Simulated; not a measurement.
AgI, DFT, PBEsol, PAW with the program's default frozen-core files, scalar-relativistic, run on 1 thread of Arm Neoverse V2 on a shared host.

The cell is COD entry 1509386, as deposited and not checked against the literature; nothing was relaxed.

Command: `dft run input.yaml --threads 1 --pin off --max-ram 3072MiB --backend cpu --events-out ev --progress --plain --runs-dir out`

```yaml
crystal:
  lattice:
    - [0.0, 3.0335, 3.0335]
    - [3.0335, 0.0, 3.0335]
    - [3.0335, 3.0335, 0.0]
  atoms:
    - { symbol: Ag, position: [0.0, 0.0, 0.0] }
    - { symbol: I, position: [0.5, 0.5, 0.5] }
kpoints:
  mp_grid: { grid: [8, 8, 8] }
  band_path:
    path:
      - [0.0, 0.0, 0.0]
      - [0.5, 0.0, 0.5]
      - [0.625, 0.25, 0.625]
      - [0.375, 0.375, 0.75]
      - [0.0, 0.0, 0.0]
      - [0.5, 0.5, 0.5]
      - [0.5, 0.25, 0.75]
      - [0.5, 0.0, 0.5]
    npoints: 14
scf:
  occupations: { method: fermi_dirac, width: 0.02 }
hamiltonian:
  xc: pbesol
  pseudopotentials: { kind: paw }
output:
  forces: true
  stress: true
  eigenvalues: true
  efg: { contact_densities: true }
  populations: true
  bader: true
  dos: { projected: true, de: 0.2, e_range: [-14, 8] }
  write_density: true
  write_potential: true
  elf: true
  volumetric_format: npy
```

How large is the problem that the program sets up?

29 irreducible k-points, 1067 plane waves at Γ, 22 bands.

Estimate the wall time and the peak memory.

11 s of wall time for 6 SCF iterations, with a peak of 0.39 GiB. Times on shared machines scatter by tens of per cent.

And the same cell and mesh by full-potential LAPW, asked for forces, stress, eigenvalues, populations, dos and the same band path, on the same hardware?

18 s, peak memory 0.35 GiB.

And the same cell and mesh by all-electron PAW (datasets made for this crystal), asked for forces, stress, eigenvalues, efg and the same band path, on the same hardware?

10 s, peak memory 0.46 GiB.
